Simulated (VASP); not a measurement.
CdPbS2, 4 atoms in the cell. The structure is trigonal, space group R-3m (No. 166). The conventional cell has a = 4.079 Å, b = 4.079 Å, c = 19.868 Å, α = 90.00°, β = 90.00°, γ = 120.00°. Around Pb (site symmetry -3m) lie 6 S at 2.98 Å. Cd (site symmetry -3m) is surrounded by 6 S at 2.78 Å. Around S (site symmetry 3m) lie 3 Cd at 2.78 Å and 3 Pb at 2.98 Å. The cell comes from a database or a generator and needn't be the stable form of this composition.

* Program: VASP 6.6.1
* Task: single point
* Functional: PBE
* Potentials or basis: VASP PAW PBE potentials, release 64 (Pb_d, Cd, S)
* Cutoff: 520 eV
* k mesh: 8 × 8 × 8
* Occupations: fermi-dirac, width 0.05 eV
* Spin: no spin polarisation
* Further INCAR settings: ALGO = Normal; EDIFF = 1e-07; NBANDS = 27

Potentials or basis: VASP PAW PBE potentials, release 64 (Pb_d, Cd, S).

The run is started by

```console
$ cat potpaw_PBE.64/Pb_d/POTCAR potpaw_PBE.64/Cd/POTCAR potpaw_PBE.64/S/POTCAR > POTCAR
$ mpirun -np 1 vasp_std > vasp.out
```

Hardware: 1 thread of Intel(R) Xeon(R) Platinum 8488C (Sapphire Rapids), on a shared host.

Q: Estimate the wall time of this run.

A: It took 6.8 min on 1 thread of Intel(R) Xeon(R) Platinum 8488C (Sapphire Rapids) (shared host), peak memory 0.47 GiB. Counts: scf iterations 15, k points 65.
